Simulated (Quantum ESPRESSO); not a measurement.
# BeNi in Quantum ESPRESSO: tuning ranks x threads

Input of the first run (ranks x threads 16x1); the others differ in this setting and in those tied to it:

File pw.in:

```
&CONTROL
  calculation = 'scf'
  prefix = 'pwscf'
  outdir = './tmp'
  pseudo_dir = './pseudo'
  tprnfor = .true.
  tstress = .true.
  disk_io = 'nowf'
/
&SYSTEM
  ibrav = 0
  nat = 2
  ntyp = 2
  ecutwfc = 98
  nbnd = 21
  occupations = 'smearing'
  smearing = 'gaussian'
  degauss = 0.00734986
  nspin = 2
  starting_magnetization(1) = 0.0556
  starting_magnetization(2) = 0
/
&ELECTRONS
  conv_thr = 4d-10
  electron_maxstep = 80
  mixing_beta = 0.3
/
ATOMIC_SPECIES
Ni    58.6934 Ni.upf
Be     9.0122 Be.upf
CELL_PARAMETERS angstrom
   2.5869995900    0.0000000000    0.0000000000
   0.0000000000    2.5869995900    0.0000000000
   0.0000000000    0.0000000000    2.5869995900
ATOMIC_POSITIONS crystal
Ni     0.5440840000    0.4828190000    0.4613560000
Be     0.0337290000   -0.0002320000    0.0288920000
K_POINTS automatic
10 10 10 0 0 0
```

Potentials or basis: PseudoDojo 0.4.1 SR PBEsol standard.

Launch:

```console
$ OMP_NUM_THREADS=1 mpirun -n 16 pw.x -nk 16 -in pw.in > pw.out
```

The cell isn't the ideal one: atoms moved at random, drawn with an rms of 0.15 Å.

The cell comes from a database or a generator and needn't be the stable form of this composition.

Hardware: Arm Neoverse N1.

Question: The values tried are 16x1, 8x2, 4x4, 2x8, 1x16. Which gives the shortest run?

Answer: Fastest here: 16x1 (49 s); slowest of those that converged: 1x16 (460 s). These are single runs, one after another on one machine, so differences under about a fifth mean little.

```csv
ranks x threads,energy less the last converged row (meV/atom),SCF cycles,wall time (s)
16x1,0.00,13,49
8x2,0.00,13,78
4x4,0.00,13,130
2x8,0.00,13,240
1x16,0.00,13,460
```

Quantum ESPRESSO was version 7.5.
